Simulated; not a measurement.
**SiO₂: computed properties**

These are results of an electronic-structure code, DFT r2SCAN, scalar-relativistic, plane waves, PAW, not measurements.

Settings: cutoff 500 eV, Γ-centred mesh 6×6×4 on the computed 9-atom cell, Gaussian smearing of 0.02 eV; no spin polarisation.

The structure is relaxed at this level of theory with its symmetry kept.

```cif
data_structure
_symmetry_space_group_name_H-M 'P 1'
_symmetry_Int_Tables_number 1
_cell_length_a 4.9209
_cell_length_b 4.9209
_cell_length_c 5.4164
_cell_angle_alpha 90.000
_cell_angle_beta 90.000
_cell_angle_gamma 120.000
_cell_volume 113.59
loop_
_atom_site_label
_atom_site_type_symbol
_atom_site_fract_x
_atom_site_fract_y
_atom_site_fract_z
_atom_site_occupancy
Si1 Si 0.53101 0.53101 0.00000 1
Si2 Si 0.00000 0.46899 0.66667 1
Si3 Si 0.46899 0.00000 0.33333 1
O1 O 0.26901 0.41323 0.78461 1
O2 O 0.58677 0.85578 0.11794 1
O3 O 0.14422 0.73099 0.45127 1
O4 O 0.41323 0.26901 0.21539 1
O5 O 0.73099 0.14422 0.54873 1
O6 O 0.85578 0.58677 0.88206 1
```

Task: Formation energy from the elements' standard states (uncorrected)?

Result: -3.021 eV/atom.

Task: Generalised Kohn–Sham band gap?

Result: 6.60 eV, indirect from K to Γ.

Task: Löwdin character of the top 1 eV of the valence band?

Result: O 2p 97 %.

Task: Löwdin character of the lowest 1 eV of the conduction band?

Result: Si 3s 44 %, O 2s 21 %, Si 3p 15 %, unprojected 16 %.

Task: Electron masses at the edge by Cartesian direction of the standard setting (m_e; degenerate bands sorted by energy; no spin-orbit coupling)?

Result: x: 0.50; y: 0.50; z: 0.49.

Task: Hole masses at the edge by Cartesian direction of the standard setting (m_e; degenerate bands sorted by energy; no spin-orbit coupling)?

Result: x: 8.1; y: 8.1; z: 1.5.

Task: Bulk modulus?

Result: 38 GPa.

Task: Its pressure derivative?

Result: 5.6.

Task: Electronic dielectric constant xx, yy, zz of the standard setting (independent particles)?

Result: 2.4, 2.4, 2.4.

Task: Bader charges (e)?

Result: Si (3 in the cell) 3.37, O (6 in the cell) -1.68.

Cost: 12 runs of about 38 core-minutes in all, on Arm Neoverse V1 (shared hosts).